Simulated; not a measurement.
HgSe (C2) from a database of computed structures: a single-point calculation in a PAW code (HSE06). The cell was relaxed with r2SCAN+rVV10 and then strained (uniaxial +4.57 % along x, other directions held), with the atoms relaxed again with r2SCAN+rVV10; k points keep the names of the unstrained zone.

Input (YAML):
```yaml
crystal:
  lattice:
    - [3.8939374743, -2.1499193118, 0.0013336961]
    - [3.8939374743, 2.1499193118, 0.0013336961]
    - [-0.0037212804, 0.0, 9.8056429383]
  atoms:
    - { symbol: Hg, position: [0.2849163907, 0.7150836093, 0.0] }
    - { symbol: Hg, position: [-0.0032001745, 0.2864229736, 0.6668429284] }
    - { symbol: Hg, position: [0.7135770264, 1.0032001745, 0.3331570716] }
    - { symbol: Se, position: [0.4946678664, 0.5053321336, 0.5] }
    - { symbol: Se, position: [1.0086052257, 0.4995818248, 0.1655619193] }
    - { symbol: Se, position: [0.5004181752, -0.0086052257, 0.8344380807] }
kpoints:
  mp_grid: { grid: [6, 6, 2] }
  band_path:
    path:
      - [0.0, 0.0, 0.0]
      - [0.4999996138, 0.4999990988, -6.2675e-06]
      - [0.3333330758, 0.6666661517, -6.2675e-06]
      - [0.0, 0.0, 0.5]
      - [0.4999996138, 0.4999990988, 0.4999937325]
      - [0.3333330758, 0.6666661517, 0.4999937325]
    npoints: 1
hamiltonian:
  xc: hse06
scf:
  occupations: { method: fixed }
  n_extra_bands: 5
output:
  forces: true
  stress: true
  eigenvalues: true
```

Run as `dft run input.yaml --threads 4 --pin off --max-ram 4608MiB --backend cpu --events-out ev --progress --plain --runs-dir out`.

Q: It ran on 4 threads of Arm Neoverse V2 (shared host). About how long did it take, and what peak of host memory did it reach?

A: About 3.4 min, with a peak of 3.3 GiB.

What the program printed (shortened):
```
scf.n_extra_bands = 5 over 54 filled bands (N_el = 108.0): the run solves 59 bands
Functional definition: HSE06
Crystal: 6 atoms, lattice volume = 164.179 Å³
Basis set: ecut = 420 eV, 3207 PW (Γ)
Symmetry: 2 space group operations
Space group: C2 (ITA 5)
k-points: 26 of 72 (time reversal used)
[warm-up without exact exchange]
SCF iter   1: HF=-57848.660161 eV  Δρ=2.19e-3  dr2=5.64e-3
SCF iter   2: HF=-57848.659833 eV  Δρ=7.53e-4  dr2=1.45e-3
SCF iter   3: HF=-57848.659869 eV  Δρ=4.66e-4  dr2=9.84e-4
SCF iter   4: HF=-57848.659790 eV  Δρ=2.80e-4  dr2=5.88e-5
SCF 1 stopped early in 4 iterations: F = -57848.659829 eV  dr2 = 5.88e-5
[exact exchange on]
Exchange kernel: α = 0.2500, screened, ω = 0.2079 Å⁻¹, Wigner–Seitz truncation, v(0) = 1046.2394 eV·Å³, q-mesh 6×6×2
SCF iter   1: HF=-57863.193219 eV  Δρ=7.62e-3  dr2=6.69e-2
SCF iter   2: HF=-57863.160277 eV  Δρ=3.15e-3  dr2=8.74e-3
SCF iter   3: HF=-57863.193951 eV  Δρ=2.08e-3  dr2=3.36e-3
SCF iter   4: HF=-57863.193139 eV  Δρ=6.71e-4  dr2=4.35e-4
SCF iter   5: HF=-57863.193176 eV  Δρ=1.69e-4  dr2=5.17e-4
SCF iter   6: HF=-57863.193098 eV  Δρ=2.90e-5  dr2=9.06e-5
SCF iter   7: HF=-57863.193851 eV  Δρ=1.67e-4  dr2=4.22e-5
SCF iter   8: HF=-57863.193836 eV  Δρ=2.62e-5  dr2=2.34e-6
SCF 2 stopped early in 8 iterations: F = -57863.193835 eV  dr2 = 2.34e-6
hybrid outer 1: dexx = +4.043e-2 eV, tail = 2.52e-4 eV
SCF iter   1: HF=-57863.194510 eV  Δρ=6.79e-5  dr2=4.01e-6
SCF iter   2: HF=-57863.194511 eV  Δρ=1.99e-5  dr2=4.45e-7
SCF iter   3: HF=-57863.194513 eV  Δρ=9.16e-6  dr2=1.02e-7
SCF iter   4: HF=-57863.194513 eV  Δρ=1.41e-6  dr2=6.47e-9
SCF iter   5: HF=-57863.194513 eV  Δρ=1.01e-6  dr2=2.13e-9
SCF 3 converged in 5 iterations: F = -57863.194513 eV  dr2 = 2.13e-9
hybrid outer 2: dexx = +2.363e-6 eV, tail = 1.08e-7 eV, Δε = 1.92e-3 eV, ΔF = 3.37e-3 eV/Å
SCF iter   1: HF=-57863.194513 eV  Δρ=2.69e-6  dr2=7.48e-9
SCF iter   2: HF=-57863.194513 eV  Δρ=3.90e-7  dr2=3.05e-10
SCF 4 converged in 2 iterations: F = -57863.194513 eV  dr2 = 3.05e-10
hybrid outer 3: dexx = +1.995e-9 eV, tail = 1.42e-9 eV, Δε = 2.29e-4 eV, ΔF = 2.48e-4 eV/Å
NSCF: frozen V_eff on 6 k-points
hybrid SCF converged: 3 outer / 15 inner (+4 warm-up)
Free energy (F): -57863.194513 eV
Fermi energy:    8.383341 eV
--- Per-component energies (eV) ---
  E_band       = -2866.386855
  E_kinetic    = 2161.536954
  E_local      = -16486.640088
  E_nonlocal   = -1562.372796
  E_hartree    = 7539.224457
  E_xc         = -776.563673
  E_vxc        = -856.206092
  E_exx        = -437.601238
  E_paw        = -35334.663248
  E_vpaw       = -325.952847
  E_ewald      = -12957.406697
  E_core_change = -8.709219
--- Forces (eV/Å), atoms counted from 1 ---
  atom   1  Hg      0.00000    -0.01643      0.00000
  atom   2  Hg      0.01989      0.01624      0.00387
  atom   3  Hg    -0.01989      0.01624    -0.00387
  atom   4  Se      0.00000    -0.14300      0.00000
  atom   5  Se      0.13182      0.06348      0.00071
  atom   6  Se    -0.13182      0.06348    -0.00071
--- Stress (GPa, compression-positive) ---
       -0.143980       0.000000       0.329571
        0.000000       0.948870       0.000000
        0.329571       0.000000       0.373793
  P = ⅓ Tr σ = 0.3929 GPa (3.929 kbar)
--- Band table (eV; the first three rows and the last of 26) ---
  k-point 0: bands = […, 6.7716, 6.9984, 7.1551, 8.1256, 8.3050, 8.3601, 10.0666, 12.0127, 12.1127, 13.6134, …]
  k-point 1: bands = […, 6.9301, 7.1659, 7.1979, 8.2187, 8.3451, 8.3833, 11.0354, 11.1297, 11.8045, 13.4322, …]
  k-point 2: bands = […, 6.4259, 6.9068, 7.2682, 7.5962, 7.9325, 8.2612, 10.6718, 12.3005, 12.5994, 12.9065, …]
  k-point 25: bands = […, 5.4704, 6.2649, 6.6082, 6.7606, 7.7019, 7.7982, 10.8155, 11.6498, 12.2417, 13.0207, …]
```

The rows of the band table are 0: (0, 0, 0) = Γ, 1: (0, 0, -1/2) = A, 2: (0, 1/6, 0), 25: (-1/2, -1/2, -1/2) = L.

bands.tsv, columns around the gap (it counts bands from 0):
```tsv
# k_distance	band_49	band_50	band_51	band_52	band_53	band_54	band_55	band_56	band_57
# fermi_ev = 8.383341
# [0, 0, 0] at k_distance = 0.000000
# [0.4999996138, 0.4999990988, -0.0000062675] at k_distance = 0.806790
# [0.3333330758, 0.6666661517, -0.0000062675] at k_distance = 1.293877
# [0, 0, 0.5] at k_distance = 2.289263
# [0.4999996138, 0.4999990988, 0.4999937325] at k_distance = 3.096053
# [0.3333330758, 0.6666661517, 0.4999937325] at k_distance = 3.583140
# levels_relative_to = fermi_ev
0.000	-1.385	-1.228	-0.258	-0.078	-0.023	1.683	3.629	3.729	5.230
0.807	-2.452	-1.886	-1.189	-0.717	-0.580	2.255	3.492	3.542	4.242
1.294	-2.709	-2.665	-1.252	-0.839	-0.790	2.854	3.230	3.292	6.175
2.289	-1.217	-1.185	-0.165	-0.038	0.000	2.652	2.746	3.421	5.049
3.096	-2.118	-1.775	-1.623	-0.681	-0.585	2.432	3.266	3.858	4.637
3.583	-2.536	-2.129	-2.045	-1.980	-0.597	3.256	3.889	4.019	5.541
```
In order the rows are Γ, M, K, A, L, H.

The HSE06 gap is indirect, 1.68 eV (A to Γ), below the direct gap of 1.71 eV at Γ. Edges are sought over the mesh and the listed points. With the atoms held, the mean pressure is +0.4 GPa (compression positive). The stress of a hybrid is loosely converged here. The largest force is 0.15 eV/Å.

Calculated for a static, non-magnetic cell.

Spin-orbit coupling is left out; in compounds of Pb, Bi, Tl or Hg it can lower a gap by up to about 1 eV, split its edges or invert the bands.

The meshes of the hybrids are coarse, so their gaps aren't converged to the digits shown.
